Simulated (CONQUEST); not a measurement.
Crystal: AlN.

```
CELL_PARAMETERS angstrom
3.11300 0.00000 0.00000
0.00000 4.98100 0.00000
0.00000 0.00000 5.39187
ATOMIC_POSITIONS crystal
Al 0.00000 0.50000 0.33333
Al 0.50000 0.50000 0.83333
Al 0.00000 0.00000 0.66667
Al 0.50000 0.00000 0.16667
N 0.00000 0.88000 0.33333
N 0.50000 0.88000 0.83333
N 0.00000 0.38000 0.66667
N 0.50000 0.38000 0.16667
```

| Item | Value |
| --- | --- |
| Program | CONQUEST 1.3 |
| Task | single point |
| Functional | PBE |
| Potentials or basis | PseudoDojo NC PBE, DZP, grid cutoff 150 Ha |
| k mesh | 7 × 5 × 4 |
| Occupations | fermi-dirac, width 0.05 eV |
| Spin | no spin polarisation |

On this cell: pressure 6.4 GPa; largest force 0.154 eV/Å; band gap on the k mesh 4.40 eV.

The same run follows on a disturbed copy (atoms moved at random, drawn with an rms of 0.05 Å):

```
Al N
1.0
     3.11300    0.00000    0.00000
     0.00000    4.98100    0.00000
     0.00000    0.00000    5.39187
Al N
4 4
Direct
  0.00505 0.50173 0.33244
  0.50505 0.50173 0.83244
  0.00743 0.99387 0.66295
  0.50743 0.99387 0.16295
  0.49604 0.86875 0.82033
  0.99604 0.86875 0.32033
  0.49966 0.37511 0.16345
  0.99966 0.37511 0.66345
```

Question: What changes?

Answer: The energy moves by +18.9 meV/atom; pressure 7.1 GPa; largest force 1.451 eV/Å; band gap on the k mesh 4.43 eV.

Forces in eV/Å, atoms in the order of the input:
```
Al  -0.233 -1.332 -0.234
Al  -0.233 -1.332 -0.234
Al  -0.588  0.143 -0.616
Al  -0.588  0.143 -0.616
N    0.581  1.106  0.738
N    0.581  1.106  0.738
N    0.228  0.090  0.117
N    0.228  0.090  0.117
```

Stress tensor (GPa, compression positive):
```
 6.54 -1.37  0.83
-1.37 11.55 -1.45
 0.83 -1.45  3.13
```

Caveats: an odd mesh through Γ misses points on the zone boundary, where band edges often lie; the basis of atomic orbitals isn't converged, which shifts pressures, moduli and gaps.

Run times: of two timed runs behind this (PBE single point), the shorter took 2.1 min of wall time and the longer 2.3 min, on one thread of Intel Xeon Platinum 8488C (Sapphire Rapids). Launch command: `Conquest`. The hosts were shared with other jobs.
